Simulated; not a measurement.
# YSi2Pd2: properties at the relaxed cell

The task here is to estimate one member of a computed series from the others.

The COD entry's cell or inner coordinates are ideal or old and differ from later refinements, so a difference from it is no clean test against experiment.

Method: DFT PBEsol, scalar-relativistic, plane waves, PAW.

## Starting point

Symmetry: I4/mmm, No. 139, tetragonal system. Conventional cell: a = 4.098 Å, b = 4.098 Å, c = 9.901 Å, α = 90.00°, β = 90.00°, γ = 90.00°. Around Y (site symmetry 4/mmm) lie 8 Si at 3.12 Å and 8 Pd at 3.21 Å. Si (site symmetry 4mm) is surrounded by 1 Si at 2.32 Å and 4 Pd at 2.44 Å and 4 Y at 3.12 Å. Around Pd (site symmetry -4m2) lie 4 Si at 2.44 Å.

Structure file:

```xyz
5
Lattice="-2.0491 2.0491 4.9505 2.0491 -2.0491 4.9505 2.0491 2.0491 -4.9505" Properties=species:S:1:pos:R:3 pbc="T T T"
Y     0.0000    0.0000    0.0000
Si    0.0000    0.0000    3.7920
Si    0.0000    0.0000    6.1090
Pd    0.0000    2.0491    2.4752
Pd    2.0491    0.0000    2.4752
```

It is the result of an earlier relaxation at this level (volume 16.63 Å³/atom; gap on the mesh: none (metal)).

The first run:

The input, input.yaml:

```yaml
crystal:
  lattice:
    - [-2.028370511, 2.028370511, 4.9004850728]
    - [2.028370511, -2.028370511, 4.9004850728]
    - [2.028370511, 2.028370511, -4.9004850728]
  atoms:
    - { symbol: "Y", position: [0.0, 0.0, 0.0] }
    - { symbol: Si, position: [0.3829911676, 0.3829911676, 0.0] }
    - { symbol: Si, position: [0.6170088324, 0.6170088324, 0.0] }
    - { symbol: Pd, position: [0.75, 0.25, 0.5] }
    - { symbol: Pd, position: [0.25, 0.75, 0.5] }
basis:
  ecutwfc: 420
kpoints:
  mp_grid: { grid: [12, 12, 12] }
hamiltonian:
  xc: pbesol
scf:
  occupations: { method: gaussian, width: 0.1 }
output:
  forces: true
  stress: true
  eigenvalues: true
relax:
  adjacent_minimum: "off"
  f_tol: 0.01
  max_steps: 30
  cell: { stress_tol: 0.1, fix: [volume] }
```

On the command line:

```sh
$ dft run input.yaml --threads 1 --pin off --max-ram 2560MiB --backend cpu --events-out ev --progress --plain --runs-dir out
```

Steps of the session up to this table: The cell scaled to 0.97 of its volume; Volume × 1.03; The cell scaled to 0.94 of its volume; The cell scaled to 1.06 of its volume.

One of the session's tables, all rows but one given; the rest of the session is left out.

It belongs to the step «Equation of state». 

| volume (Å³/atom) | energy above the lowest point (meV/atom) | pressure (GPa) |
| --- | --- | --- |
| 15.631 | 29.7 | 10.08 |
| 16.130 | ? | ? |
| 16.628 | 0.0 | 0.02 |
| 17.127 | 6.2 | -3.93 |
| 17.626 | 23.9 | -7.30 |

**Question.** Estimate the row for volume (Å³/atom) = 16.130.

Worked estimate for «energy above the lowest point (meV/atom)». A straight line through the neighbours (15.631, 29.7) and (16.628, 0.0) gives 29.7 + (0.0 − 29.7) × (16.130 − 15.631) / (16.628 − 15.631) = 14.8; a parabola fitted to 3 rows on both sides gives 7.8.

The run gave: energy above the lowest point (meV/atom): 7.1; pressure (GPa): 4.63. In «energy above the lowest point (meV/atom)» the line misses by +7.7 and the parabola by +0.7.

Wall times with 5 atoms in the input, where recorded: PBEsol fixed-volume relaxation (4 runs), 90 to 96 s each; PBEsol cell relaxation, 2 min. They ran on one thread of Arm Neoverse V2. Each time covers all that its run computed. The hosts were shared, and the program was a development build.
